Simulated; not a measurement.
## Mo$_{2}$N: pressure against volume

Mo$_{2}$N, I4_1/amd, a = 4.254 Å, c = 7.929 Å. The structure is a COD entry; whether it is the stable form wasn't checked. The program: r2SCAN, PAW, 500 eV, Γ-centred 12×12×12 mesh on 6 atoms, Gaussian smearing 0.10 eV; no spin polarisation. Shape and atoms are relaxed at each volume; pressure is positive in compression.

```tsv
V (Å³/atom)	P (GPa)
11.241	?
11.600	10.25
11.959	0.00
12.317	-8.68
12.676	-16.01
```

Question: Take V0 = 11.959 Å³/atom, fit the third-order Birch–Murnaghan form to the other rows, and predict the missing pressure.

Answer: With the Eulerian strain f = ½[(V0/V)^(2/3) − 1] and y = P/[3f(1 + 2f)^(5/2)], the form is the line y = B0 + 1.5 B0 (B0′ − 4) f. Rows (f, y): 0.01026, 316.5; -0.00974, 312.0; -0.01904, 308.9. Means f = -0.006173, y = 312.47; Σ(Δf)² = 0.0004483, ΣΔfΔy = 0.1138; the slope is their ratio. y = 314.0 + 253.9 f GPa, so B0 = 314.0 GPa and B0′ = 4 + 2 × (253.9)/(3 × 314.0) = 4.54. At V = 11.241, f = 0.02107, y = 319.35 and P = 22.38 GPa. The run gave 22.32 GPa, so the fit is 0.06 GPa too high, a small miss on the scale of the series. The form still works here, 33 % of the fitted range beyond its end.

Cost: 5 runs of about 13 core-minutes in all, on Intel Xeon Platinum 8488C (Sapphire Rapids) (shared hosts).